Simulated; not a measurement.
SrCo2P2: single point with PBEsol

The system is SrCo2P2.

```
Sr Co P
1.0
    -1.89700    1.89700    5.80500
     1.89700   -1.89700    5.80500
     1.89700    1.89700   -5.80500
Sr Co P
1 2 2
Direct
  0.00000 0.00000 0.00000
  0.25000 0.75000 0.50000
  0.75000 0.25000 0.50000
  0.64750 0.64750 0.00000
  0.35250 0.35250 0.00000
```

```json
{"Program": "unnamed code", "Task": "single point", "Functional": "PBEsol", "Potentials or basis": "built-in PAW", "Cutoff": "420 eV (not typed: the program's choice for these potentials)", "k mesh": "8 × 8 × 8", "Occupations": "fermi-dirac, width 0.05 eV", "Spin": "collinear spin, ferromagnetic start", "Starting moments": "[0.0, 2.5, 2.5, 0.0, 0.0] μB", "Fixed moment": "5 μB"}
```

- Pressure: 2.3 GPa
- Largest force: 0.718 eV/Å
- Net moment: 5.00 μB per cell
- Absolute moment: 5.01 μB per cell
- Site moments: Sr +0.13; Co +1.78; P +0.21 μB

Forces on the atoms (eV/Å):
```
Sr   0.000  0.000  0.000
Co   0.000  0.000  0.000
Co   0.000  0.000  0.000
P    0.000  0.000 -0.718
P    0.000  0.000  0.718
```

Stress tensor (GPa, compression positive):
```
3.17 0.00 0.00
0.00 3.17 0.00
0.00 0.00 0.64
```

It took 14 s on 2 threads of Intel(R) Xeon(R) Platinum 8375C CPU @ 2.90GHz (Ice Lake), with other jobs on the host, peak memory 0.57 GiB.

Caveat: the total moment is fixed, so each spin has its own Fermi level; the PAW data sets come from PBE, with cores solved anew for the run's functional, which leaves a small shift of forces and pressure; the thresholds are loose for stress.
